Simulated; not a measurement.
Ideal shear of a crystal plane in SiO2

Theory: DFT PBE, scalar-relativistic, plane waves, PAW. Cutoff 420 eV, Γ-centred 5×5×2 k-points, Gaussian smearing of 0.05 eV. No spin polarisation. Energies are free energies at this smearing, counted from the undisturbed cell; pressure is positive in compression.

The undisturbed cell (relaxed at this level):

```yaml
crystal:
  lattice:
    - [-5.02014, 0.00000, 0.00000]
    - [-2.51007, -4.34757, 0.00000]
    - [0.00000, 0.00000, 11.01792]
  atoms:
    - { symbol: Si, position: [0.52349, 0.00000, 0.80137] }
    - { symbol: Si, position: [0.52349, 0.00000, 0.30137] }
    - { symbol: Si, position: [0.47651, 0.52349, 0.96803] }
    - { symbol: Si, position: [0.47651, 0.52349, 0.46803] }
    - { symbol: Si, position: [0.00000, 0.47651, 0.13470] }
    - { symbol: Si, position: [0.00000, 0.47651, 0.63470] }
    - { symbol: O, position: [0.84131, 0.74422, 0.73742] }
    - { symbol: O, position: [0.84131, 0.74422, 0.23742] }
    - { symbol: O, position: [0.41446, 0.84131, 0.90409] }
    - { symbol: O, position: [0.41446, 0.84131, 0.40409] }
    - { symbol: O, position: [0.74422, 0.41446, 0.07075] }
    - { symbol: O, position: [0.74422, 0.41446, 0.57075] }
    - { symbol: O, position: [0.15869, 0.58554, 0.03198] }
    - { symbol: O, position: [0.15869, 0.58554, 0.53198] }
    - { symbol: O, position: [0.58554, 0.25578, 0.86531] }
    - { symbol: O, position: [0.58554, 0.25578, 0.36531] }
    - { symbol: O, position: [0.25578, 0.15869, 0.69865] }
    - { symbol: O, position: [0.25578, 0.15869, 0.19865] }
```

The cut lies on the cell's a–b face, a (0 0 1) plane (indices in the standard cell, whose axes needn't be the Cartesian ones shown) of area 21.83 Å², between layers 0.70 Å apart. Vector c is tilted by f times 1·a − 1·b (length 5.020 Å) with the atoms' Cartesian places fixed: one unrelaxed fault a cell. The traction is dγ/du, the slope of γ against the slip u in Å.

| f | γ (mJ/m²) | traction (GPa) |
| --- | --- | --- |
| 0.0000 | 0 | 0.0 |
| 0.1000 | 1830 | 64.2 |
| 0.2000 | 4771 | 37.1 |
| 0.3000 | 5532 | 4.6 |
| 0.4000 | 5934 | 10.7 |
| 0.5000 | 6288 | 1.0 |
| 0.6000 | 5993 | -11.0 |
| 0.7000 | 5515 | -6.6 |
| 0.8000 | 4702 | -36.9 |
| 0.9000 | 1810 | -63.2 |

Q: Read off the first barrier and the stress needed to climb it, and compare with Frenkel's sinusoid.

A: The first sampled maximum lies at f = 0.500, a slip of 2.51 Å, with γ ≈ 6288 mJ/m², which stands in for the unstable fault energy γ_us, and the steepest sampled slope before it is 64.2 GPa. A sinusoid γ = γ_us sin²(πu/λ) with its maximum there has λ = 5.02 Å and a largest slope πγ_us/λ = 39.4 GPa (1 mJ/m² per Å = 0.01 GPa). The stand-in is too high: the stress and forces give a traction of 10.9 GPa across the line at this point, so it is no saddle, and slip that bends off the line crosses lower.

Q: Is there a metastable fault on this line?

A: Apart from points where γ returns to about zero, no local minimum shows among the samples, so at this sampling the line offers no fault for a dislocation to split on; a fault can still lie off the line.

The cut is rigid; relaxing the faces lowers these energies and usually the stresses.

Cost: 10 runs of about 3.3 core-minutes in all, on Intel Xeon 6975P-C (Granite Rapids) (shared hosts).